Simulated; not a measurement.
The geometry is COD entry 1540804, unchecked; take it as a test cell. Its inner coordinates are ideal values, not refined ones. The listed cell was then made from it by scaling, straining or moving an atom.

InSb: DFT, PBE, all-electron LAPW, scalar-relativistic. What sets it apart from a plain run of this crystal: z strained by -1.5 % at fixed volume.

Command: `dft run input.yaml --threads 1 --pin off --max-ram 2048MiB --backend cpu --events-out ev --progress --plain --runs-dir out` The run took 2.2 min on 1 thread of Arm Neoverse V1 (shared host), peak memory 0.71 GiB.

```yaml
crystal:
  lattice:
    - [2.9411419102, 0.0, 0.0]
    - [0.0, 5.6606150227, 0.0]
    - [0.0, 0.0, 3.02001]
  atoms:
    - { symbol: In, position: [0.0, 0.0, 0.0] }
    - { symbol: Sb, position: [0.0, 0.5, 0.75] }
kpoints:
  mp_grid: { grid: [14, 7, 13] }
scf:
  occupations: { method: fermi_dirac, width: 0.08 }
hamiltonian:
  xc: pbe
  pseudopotentials: { kind: all_electron, lapw: { basis_error: 0.001 } }
output:
  forces: true
  stress: true
  eigenvalues: true
```

Output (standing set-up lines are left out):

```
LAPW: plane waves up to 7.762 Å⁻¹, error target 1.0e-3 eV per atom; small_component_spin mean_spin; In in spheres of 1.471 Å, 21 of its electrons in bands, Dirac shells []; Sb in spheres of 1.459 Å, 23 of its electrons in bands, Dirac shells []
Basis set: ecut = 229.55295194507536 eV, 397 PW (Γ), exchange–correlation at level 2
iter 1 solved again at ethr=9.06e-5 eV; its pass at ethr=1.00e-1 eV (dr2=3.99e-2 eV) is discarded
SCF iter   1: F=—  HF=-336413.841239 eV  |F-HF|=—  |Δ(HF+E_count)|=         —  Δρ=1.04e-2  dr2=4.02e-2  ethr=9.06e-5  ⟨swp⟩=3.0  Hψ=41608  notcnv=0
preconditioner: auto → Kerker (q_TF=auto, 2.668 Å⁻¹)  [metal: Δε(μ)=0.034 eV  Ē_g=15.051 eV  σ=0.080 eV  W_gap=0.11  n_scr=16 (ndim 8)  ℏωp=22.2 eV  f_vac=0.000  D(μ)=1.04/eV (n_scr^D=2)]
SCF iter   2: F=—  HF=-336413.813486 eV  |F-HF|=—  |Δ(HF+E_count)|=   2.78e-2  Δρ=6.83e-3  dr2=2.51e-2  ethr=9.06e-5  ⟨swp⟩=2.0  Hψ=17570  notcnv=0
SCF iter   3: F=—  HF=-336413.813307 eV  |F-HF|=—  |Δ(HF+E_count)|=   1.79e-4  Δρ=4.43e-3  dr2=1.20e-2  ethr=5.71e-5  ⟨swp⟩=2.0  Hψ=17482  notcnv=0
SCF iter   4: F=—  HF=-336413.814500 eV  |F-HF|=—  |Δ(HF+E_count)|=   1.19e-3  Δρ=1.44e-3  dr2=2.34e-3  ethr=2.72e-5  ⟨swp⟩=2.0  Hψ=17502  notcnv=0
iter 5 solved again at ethr=3.81e-7 eV; its pass at ethr=5.32e-6 eV (dr2=1.68e-4 eV) is discarded
SCF iter   5: F=—  HF=-336413.814496 eV  |F-HF|=—  |Δ(HF+E_count)|=   3.66e-6  Δρ=4.68e-4  dr2=1.68e-4  ethr=3.81e-7  ⟨swp⟩=2.0  Hψ=29903  notcnv=0  defer=1
SCF iter   6: F=—  HF=-336413.814330 eV  |F-HF|=—  |Δ(HF+E_count)|=   1.66e-4  Δρ=2.82e-4  dr2=4.68e-5  ethr=3.81e-7  ⟨swp⟩=2.0  Hψ=17486  notcnv=0
SCF iter   7: F=—  HF=-336413.814349 eV  |F-HF|=—  |Δ(HF+E_count)|=   1.97e-5  Δρ=9.81e-5  dr2=6.69e-6  ethr=1.06e-7  ⟨swp⟩=3.0  Hψ=17977  notcnv=0
SCF iter   8: F=—  HF=-336413.814352 eV  |F-HF|=—  |Δ(HF+E_count)|=   2.81e-6  Δρ=2.03e-5  dr2=3.03e-7  ethr=1.52e-8  ⟨swp⟩=3.0  Hψ=18317  notcnv=0
SCF iter   9: F=-336413.814352 eV  HF=-336413.814352 eV  |F-HF|=7.74e-8  |Δ(HF+E_count)|=   6.25e-8  Δρ=7.18e-6  dr2=6.13e-8  ethr=6.89e-10  ⟨swp⟩=2.1  Hψ=17506  notcnv=0
SCF 1 converged in 9 iterations: F = -336413.814352 eV  dr2 = 6.13e-8
SCF converged after 9 iterations
Free energy (F): -336413.814352 eV
Harris-Foulkes:  -336413.814352 eV  (|F-HF|=7.74e-8)
Internal energy: -336413.792626 eV  (E = F + TS)
E sigma→0 (E₀):  -336413.803489 eV
Entropy (-TS):   -0.021726 eV (-10.863 meV/atom)
Fermi energy:    14.960894 eV
--- Per-component energies (eV) ---
  E_band       = -1366.349397
  E_kinetic    = 353866.615924
  E_xc         = -8998.570163
  E_electrostatic = -681281.838387  (all electrons and nuclei)
  E_smearing   = -0.021726  (= −TS)
  E_closure    = 0.000000  (closes the sum)
  E_atoms      = -336407.490643  (free atoms, spherical and without spin; not in F)
  Σ components = -336413.814352   (vs F -336413.814352, Δ=0.00e0)
  Basis errors (estimates in eV, not in F): energy 3.2e-4 per atom: plane waves 3.1e-4 (1.7e-4 summed), levels above the bands 2.7e-32, relativity 2.9e-8, radial functions 1.6e-5, core shells 3.0e-8; eigenvalues (radial functions only) 1.0e-6; not estimated: angular momenta, meshes, grids; target (lapw.basis_error) 1.0e-3; muffin-tin radii In 1.471 Å, Sb 1.459 Å
--- Forces (eV/Å), atoms counted from 1 ---
  atom   1  In     0.00000000     0.00000000     0.16674372
  atom   2  Sb    -0.00000000     0.00000000    -0.16674125
  max |Σ_I F_I| component: 2.47e-6 eV/Å
--- Stress (GPa, compression-positive) ---
        9.465018      -0.000000       0.000000
       -0.000000      11.476694      -0.000000
        0.000000      -0.000000       8.407200
  P = ⅓ Tr σ = 9.7830 GPa (97.830 kbar)
--- Band table (eV; the first three rows and the last of 224) ---
  k-point 0: bands = ["-129.3759", "-100.5538", "-82.3564", "-82.3542", "-82.3298", "-59.0363", "-59.0358", "-59.0129", "-14.3796", "-14.2360", "-14.1309", "-14.1182", "-14.1108", "-0.1847", "0.0177", "0.4880", "0.5485", "0.6648", "2.4679", "8.1222", "9.6150", "19.1081", "19.7191", "21.8390", "21.9237", "23.8117", "25.1830"]
  k-point 1: bands = ["-129.3759", "-100.5538", "-82.3566", "-82.3542", "-82.3298", "-59.0367", "-59.0362", "-59.0128", "-14.3724", "-14.2310", "-14.1349", "-14.1179", "-14.1142", "-0.1658", "0.0374", "0.4697", "0.5499", "0.6529", "2.5636", "8.2137", "9.7220", "17.8062", "19.8201", "21.9205", "22.3051", "23.8140", "25.3099"]
  k-point 2: bands = ["-129.3759", "-100.5536", "-82.3573", "-82.3542", "-82.3298", "-59.0393", "-59.0360", "-59.0127", "-14.3546", "-14.2148", "-14.1459", "-14.1233", "-14.1170", "-0.1236", "0.1013", "0.4194", "0.5536", "0.6200", "2.8501", "8.4900", "10.0360", "15.7382", "20.1155", "20.9066", "21.6028", "23.9863", "24.2011"]
  k-point 223: bands = ["-129.3754", "-100.5516", "-82.3608", "-82.3603", "-82.3291", "-59.0503", "-59.0355", "-59.0334", "-14.2636", "-14.1988", "-14.1894", "-14.1058", "-14.0134", "0.0693", "0.2458", "0.2480", "0.4830", "0.8991", "8.9191", "11.6583", "12.0216", "13.0806", "14.9356", "15.3351", "17.7086", "19.3295", "20.3837"]
```
